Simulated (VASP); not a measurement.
The system is MgCd.

```
CELL_PARAMETERS angstrom
3.31429 0.00000 0.00000
0.00000 3.31429 0.00000
0.00000 0.00000 3.83554
ATOMIC_POSITIONS crystal
Mg 0.50000 0.50000 0.50000
Cd 0.00000 0.00000 0.00000
```

The cell comes from a database or a generator and needn't be the stable form of this composition.

| Item | Value |
| --- | --- |
| Program | VASP 6.6.1 |
| Task | relaxation of cell and atoms |
| Functional | PBEsol |
| Potentials or basis | VASP PAW PBE potentials, release 64 (Mg, Cd) |
| Cutoff | 600 eV |
| k mesh | 12 × 12 × 12 |
| Occupations | gaussian, width 0.1 eV |
| Spin | no spin polarisation |

At the start: pressure -1.0 GPa; volume 21.07 Å³/atom.

Q: Where does the relaxation end?

A: Over 9 steps the energy falls by 4.7 meV/atom and the volume is 20.64 Å³/atom (-2.0 %); space group P4/mmm (No. 123, to 0.05 Å).

Step by step:
| step | energy change (eV) | largest force (eV/Å) | pressure (GPa) | volume (Å³) |
| --- | --- | --- | --- | --- |
| 1 | 0.0000 | 0.0000 | -1.01 | 42.13 |
| 2 | -0.0052 | 0.0000 | -0.13 | 41.32 |
| 3 | -0.0058 | 0.0000 | 0.29 | 40.98 |
| 4 | -0.0072 | 0.0000 | 0.18 | 41.08 |
| 5 | -0.0094 | 0.0000 | -0.08 | 41.35 |
| 6 | -0.0094 | 0.0000 | -0.11 | 41.38 |
| 7 | -0.0094 | 0.0000 | -0.10 | 41.37 |
| 8 | -0.0094 | 0.0000 | 0.06 | 41.25 |
| 9 | -0.0094 | 0.0000 | 0.00 | 41.29 |

Final structure:
```xyz
2
Lattice="3.2363 0.0000 0.0000 0.0000 3.2363 0.0000 0.0000 0.0000 3.9417" Properties=species:S:1:pos:R:3 pbc="T T T"
Mg    1.6182    1.6182    1.9709
Cd    0.0000    0.0000    0.0000
```

Caveat: the PAW data sets were made with another functional, which shifts forces and pressure a little.

The PBEsol cell relaxation behind this (2 atoms in its input) needed 3.2 min (wall time) on one MPI rank of Intel Xeon 6975P-C (Granite Rapids). Command: `mpirun -np 1 vasp_std > vasp.out`. The host was shared with other jobs, which can slow a run.
